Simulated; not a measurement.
Crystal: Cs2CdCl4.

```
CELL_PARAMETERS angstrom
-2.63000 2.63000 8.44000
2.63000 -2.63000 8.44000
2.63000 2.63000 -8.44000
ATOMIC_POSITIONS crystal
Cs 0.64300 0.64300 0.00000
Cs 0.35700 0.35700 0.00000
Cd 0.00000 0.00000 0.00000
Cl 0.00000 0.50000 0.50000
Cl 0.50000 0.00000 0.50000
Cl 0.85100 0.85100 0.00000
Cl 0.14900 0.14900 0.00000
```

Base run:

| Quantity | Value |
| --- | --- |
| Program | unnamed code |
| Functional | LDA |
| Potentials or basis | all-electron LAPW, scalar-relativistic |
| Cutoff | 238 eV (chosen from the basis error) |
| Basis error allowed | 0.002 eV/atom |
| k mesh | 7 × 7 × 7 |
| Occupations | fermi-dirac, width 0.05 eV |
| Spin | no spin polarisation |

Its results: band gap on the k mesh 3.18 eV, indirect (least direct gap 3.68 eV); pressure -1.5 GPa; largest force 0.223 eV/Å.

Task: After a change of settings the same cell gave: band gap on the k mesh 3.36 eV, indirect (least direct gap 3.85 eV); pressure 0.0 GPa; largest force 0.368 eV/Å. Which change was it?
A. functional from LDA to PBEsol
B. functional from LDA to r2SCAN
C. functional from LDA to PBE

Result: A.

PBEsol binds less tightly than LDA, so the same cell stands under more pressure.

Caveats: spin-orbit coupling is left out, which moves the levels of the heavy elements; the mesh misses the band edges, which the band path finds closer together.

Wall-clock times with 7 atoms in the input: LDA band structure, 56 s; PBEsol band structure, 57 s; PBE band structure, 58 s; r2SCAN band structure, 58 s. They ran on 4 threads of Arm Neoverse V2. Each time covers all that its run computed. The hosts were shared with other jobs. The program was a development build.
